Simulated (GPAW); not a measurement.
Runs of GPAW 26.7.0 on SnS. The structure is cubic, space group F-43m (No. 216). Conventional cell: a = 6.530 Å, b = 6.530 Å, c = 6.530 Å, α = 90.00°, β = 90.00°, γ = 90.00°. Sn (site symmetry -43m) has 4 S at 2.83 Å as nearest neighbours. S (site symmetry -43m) has 4 Sn at 2.83 Å as nearest neighbours. Measurements of this composition are mostly on another form, of space group No. 62.

```csv
task,level,potentials or basis,k mesh,smearing,response ecut,maxiter,response k mesh,response bands,kernels,gap on the mesh (eV)
dielectric tensor,PBEsol,"PAW data sets generated in the run's folder for this functional, pw",6 × 6 × 6,fermi-dirac 0.001 eV,80 eV,150,18 × 18 × 18,30,["RPA"],0.23
dielectric tensor,PBE,"GPAW PAW data sets (gpaw-data 1.2.1), pw",6 × 6 × 6,fermi-dirac 0.001 eV,80 eV,150,18 × 18 × 18,30,["RPA"],0.31
single point,PBE,"GPAW PAW data sets (gpaw-data 1.2.1), pw",6 × 6 × 6,fermi-dirac 0.05 eV,-,120,-,-,-,0.31
dielectric tensor,LDA,"the program's PAW data sets (release 1.2.1) made for this functional, pw",6 × 6 × 6,fermi-dirac 0.001 eV,80 eV,150,18 × 18 × 18,30,["RPA"],(a)
dielectric tensor,AM05,"PAW data sets generated in the run's folder for this functional, pw",6 × 6 × 6,fermi-dirac 0.001 eV,80 eV,150,18 × 18 × 18,30,["RPA"],0.33
dielectric tensor,PBE,"GPAW PAW data sets (gpaw-data 1.2.1), pw",6 × 6 × 6,fermi-dirac 0.001 eV,80 eV,150,18 × 18 × 18,30,"["RPA", "ALDA_X", "LR0.3"]",0.31
```

Alike in all rows: no spin polarisation; cell as given; cutoff (eV) 450.

Q: Estimate the missing entries.

A: (a) 0.19.

Caveats: spin-orbit coupling is left out, which moves the levels of the heavy elements; the gap is small at this level, which inflates the dielectric constant (some runs); the long-wavelength limit can be off by a per cent or two (some runs).

A k mesh can miss the band edges, and the runs leave out spin-orbit coupling on Sn.

Run times: 6 timed runs behind this (inputs of 2 atoms) took 8.1 s to 4.2 min of wall time each (median 3.3 min), on one thread of Arm Neoverse V2 or Intel Xeon 6975P-C (Granite Rapids). Of these: PBE single point, 8.1 s. The hosts were shared with other jobs.
